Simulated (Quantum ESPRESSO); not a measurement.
Input of a Quantum ESPRESSO 7.5 run:

File scf.in:

```
&CONTROL
  calculation = 'scf'
  prefix = 'pwscf'
  outdir = './tmp'
  pseudo_dir = './pseudo'
/
&SYSTEM
  ibrav = 0
  nat = 1
  ntyp = 1
  ecutwfc = 82
  nbnd = 30
  occupations = 'smearing'
  smearing = 'fd'
  degauss = 0.00367493
  noncolin = .true.
  lspinorb = .true.
  force_symmorphic = .true.
/
&ELECTRONS
  conv_thr = 2d-10
  electron_maxstep = 120
  mixing_beta = 0.5
/
ATOMIC_SPECIES
Pd   106.4200 Pd.upf
CELL_PARAMETERS angstrom
   0.0000000000    1.9465000000    1.9465000000
   1.9465000000    0.0000000000    1.9465000000
   1.9465000000    1.9465000000    0.0000000000
ATOMIC_POSITIONS angstrom
Pd     0.0000000000    0.0000000000    0.0000000000
K_POINTS automatic
12 12 12 0 0 0
```

nscf.in

```
&CONTROL
  calculation = 'nscf'
  prefix = 'pwscf'
  outdir = './tmp'
  pseudo_dir = './pseudo'
/
&SYSTEM
  ibrav = 0
  nat = 1
  ntyp = 1
  ecutwfc = 82
  nbnd = 118
  occupations = 'smearing'
  smearing = 'fd'
  degauss = 0.00367493
  noncolin = .true.
  lspinorb = .true.
  force_symmorphic = .true.
/
&ELECTRONS
  conv_thr = 1d-08
  diago_full_acc = .true.
  diago_thr_init = 1d-06
/
ATOMIC_SPECIES
Pd   106.4200 Pd.upf
CELL_PARAMETERS angstrom
   0.0000000000    1.9465000000    1.9465000000
   1.9465000000    0.0000000000    1.9465000000
   1.9465000000    1.9465000000    0.0000000000
ATOMIC_POSITIONS angstrom
Pd     0.0000000000    0.0000000000    0.0000000000
K_POINTS automatic
4 4 4 0 0 0
```

Potentials or basis: PseudoDojo 0.4 FR PBE standard.

The run is started by

```bash
$ OMP_NUM_THREADS=1 pw.x -in scf.in > scf.out
$ OMP_NUM_THREADS=1 pw.x -in nscf.in > nscf.out
```

(1) What does it give for the band gap on the k mesh, mean-field level?

## Answers

(1) none (metal or under the smearing width).

Caveat: the k mesh is coarse (spacing up to 0.70 Å⁻¹), so the values aren't converged.

Run time: the PBE single point with spin-orbit coupling behind this took 1.7 min on one thread of Arm Neoverse V1. The host was shared, so the time is rough.
